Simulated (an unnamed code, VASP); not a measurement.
TlBr: VASP beside the unnamed code

INCAR

```
ALGO = Fast
EDIFF = 1E-7
ENCUT = 520
GGA = PE
ISIF = 2
ISMEAR = 0
IVDW = 12
LASPH = True
LCHARG = False
LREAL = False
LWAVE = False
NBANDS = 17
NELM = 100
PREC = Accurate
SIGMA = 0.02
```

The input KPOINTS:

```
k-points
0
Gamma
  8 8 8
```

File POSCAR:

```
TlBr
1.0
    0.0000000000      3.3887568615      3.3887568615
    3.3887568615      0.0000000000      3.3887568615
    3.3887568615      3.3887568615      0.0000000000
Tl Br
1 1
Direct
    0.0000000000      0.0000000000      0.0000000000
    0.5000000000      0.5000000000      0.5000000000
```

Input for the unnamed code:

```yaml
crystal:
  lattice:
    - [0.0, 3.3887568615, 3.3887568615]
    - [3.3887568615, 0.0, 3.3887568615]
    - [3.3887568615, 3.3887568615, 0.0]
  atoms:
    - { symbol: Tl, position: [0.0, 0.0, 0.0] }
    - { symbol: Br, position: [0.5, 0.5, 0.5] }
basis:
  ecutwfc: 420
kpoints:
  mp_grid: { grid: [8, 8, 8] }
  band_path:
    path:
      - [[0.0, 0.0, 0.0], [0.5, 0.0, 0.5], [0.625, 0.25, 0.625]]
      - [[0.375, 0.375, 0.75], [0.0, 0.0, 0.0], [0.5, 0.5, 0.5], [0.5, 0.25, 0.75], [0.5, 0.0, 0.5]]
    npoints: 14
hamiltonian:
  xc: pbe
  dispersion: d3bj
scf:
  occupations: { method: gaussian, width: 0.02 }
  n_extra_bands: 6
output:
  forces: true
  stress: true
  eigenvalues: true
  populations: true
  dos: { projected: true, de: 0.02, nscf_kmesh: { grid: [12, 12, 12] } }
  bader: true
  write_density: true
  write_potential: true
  elf: true
  volumetric_format: npy
```

The cell comes from a database or a generator and needn't be the stable form of this composition.

Alike in both runs: task single point; functional PBE; dispersion D3(BJ); k mesh 8 × 8 × 8; occupations gaussian, width 0.02 eV; no spin polarisation.

|  | VASP | unnamed code |
| --- | --- | --- |
| version | VASP 6.6.1 | unnamed code |
| potentials or method | VASP PAW PBE potentials, release 64 (Tl_d, Br) | scalar-relativistic, plane waves, PAW |
| plane-wave cutoff (eV) | 520 | 420 |
| valence electrons in the cell | 20 | 20 |

```tsv
	VASP	unnamed code	unnamed code less VASP
gap on the k mesh at the Fermi level (eV)	2.31	2.31	-0.006
least direct gap on the mesh (eV)	2.31	2.31	-0.006
pressure (GPa)	0.0	0.0	+0.03
dispersion energy (meV/atom)	-241.6	-241.7	-0.07
```

With one functional, cell and mesh, what is left measures potentials, basis and numerics. The unnamed code warned: «dispersion_switch_in_reach».

Caveats: spin-orbit coupling is left out, which as a rule narrows the gap of such compounds by several tenths of an eV. Expect the measured gap to be larger: semilocal functionals such as PBE lack the derivative discontinuity. A k mesh can miss the band edges.

How long it took:

|  | VASP | unnamed code |
| --- | --- | --- |
| wall time | not given | 38 s |
| run on | 1 core | 1 thread |
| processor | AMD EPYC 9R14 (Zen 4) | Intel Xeon Platinum 8488C (Sapphire Rapids) |
| launch command | `mpirun -np 1 vasp_std > vasp.out` | `dft run input.yaml --threads 1 --pin off --max-ram 2560MiB --backend cpu --events-out ev --progress --plain --runs-dir out` |

Each run was timed once on a shared host, so it is rough. A time includes anything else that the run computed. The unnamed code was a development build. These times show the scale of the cost.
